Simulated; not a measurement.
## B interstitial in GeSe2

Method: DFT PBE, scalar-relativistic, plane waves, PAW. Run with 420 eV cutoff, 2×2×2 k-mesh, Gaussian smearing of 0.01 eV, collinear spin.

Host crystal, relaxed:

```xyz
6
Lattice="-3.0212 3.0212 4.8514 3.0212 -3.0212 4.8514 3.0212 3.0212 -4.8514" Properties=species:S:1:pos:R:3 pbc="T T T"
Ge    0.0000    3.0212    2.4257
Ge    0.0000    0.0000    0.0000
Se    1.5106    1.6014    3.6386
Se    1.6014   -1.5106    6.0643
Se    1.4198    4.5318    1.2129
Se    1.5106    1.4198   -1.2129
```

Supercell of 30 atoms, rows in host cell vectors: 1 1 0; 0 2 1; 2 1 2. Atoms relax at the host's cell from a start displaced at random by 0.06 Å near the defect, so other minima may exist. The cell is small, so energies carry finite-size errors of tenths of an eV. The host's Kohn–Sham gap is 1.61 eV. Atoms are taken from and returned to the elements' standard states.

The starting moments were lost, and the run ended without a moment.

Defect: B interstitial at (0.214, 0.536, 0.000) of the host cell.

(1) What is the formation energy of the neutral defect?

(2) Does the neutral defect carry a moment, and how do its surroundings relax?

## Answers

(1) 2.52 eV.

(2) It adds no moment. The nearest neighbours before are 1 Se at 2.52 Å, 2 Se at 2.56 Å, 1 Ge at 2.57 Å, 1 Se at 2.63 Å; after relaxation the atoms near the site are 1 Se at 1.91 Å, 1 Se at 1.97 Å, 1 Se at 2.03 Å; the largest move is 1.16 Å.

Run times: 4 of the runs behind this (inputs of 2 to 30 atoms) took 0.82 to 19 s of wall time each, on 1 to 8 threads of Arm Neoverse V1 (where recorded). Among them: PBE single point, 19 s on 4 threads. Launch command of the longest: `dft run input.yaml --threads 4 --pin off --max-ram 10240MiB --backend cpu --events-out ev --progress --plain --runs-dir out`. Some machines were shared, and the program was a development build.
